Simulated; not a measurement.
Crystal: MgNi3C.

```xyz
5
Lattice="3.8089 0.0000 0.0000 0.0000 3.8089 0.0000 0.0000 0.0000 3.8089" Properties=species:S:1:pos:R:3 pbc="T T T"
Ni    1.9044    1.9044    0.0000
Ni    1.9044    0.0000    1.9044
Ni    0.0000    1.9044    1.9044
Mg    0.0000    0.0000    0.0000
C     1.9044    1.9044    1.9044
```

Base run:

```yaml
Program: an electronic-structure code
Functional: PBE
Potentials_or_basis: built-in PAW
Cutoff: "420 eV (not typed: the program's choice for these potentials)"
k_mesh: 6 × 6 × 6
Occupations: fermi-dirac, width 0.05 eV
Spin: collinear spin, ferromagnetic start
Starting_moments: "[0.5, 0.5, 0.5, 0.0, 0.0] μB"
Fixed_moment: 1.5 μB
```

Its results: pressure 2.3 GPa; site moments Ni +0.41; Mg -0.00; C +0.14 μB.

The run is repeated on the same cell with these changes: fixed moment from 1.5 μB to 3.8 μB; moments at the start from [0.5, 0.5, 0.5, 0.0, 0.0] to [1.27, 1.27, 1.27, 0.0, 0.0]. What comes out?

Pressure 10.2 GPa; site moments Ni +0.95; Mg +0.09; C +0.26 μB.

Caveats: the total moment is fixed, so each spin has its own Fermi level; the thresholds are loose for stress.

Cost: of two timed runs behind this (PBE single point; inputs of 5 atoms), the shorter took 3.3 s of wall time and the longer 4.8 s, on 2 threads of Arm Neoverse V2. The hosts were shared with other jobs. The program was a development build.
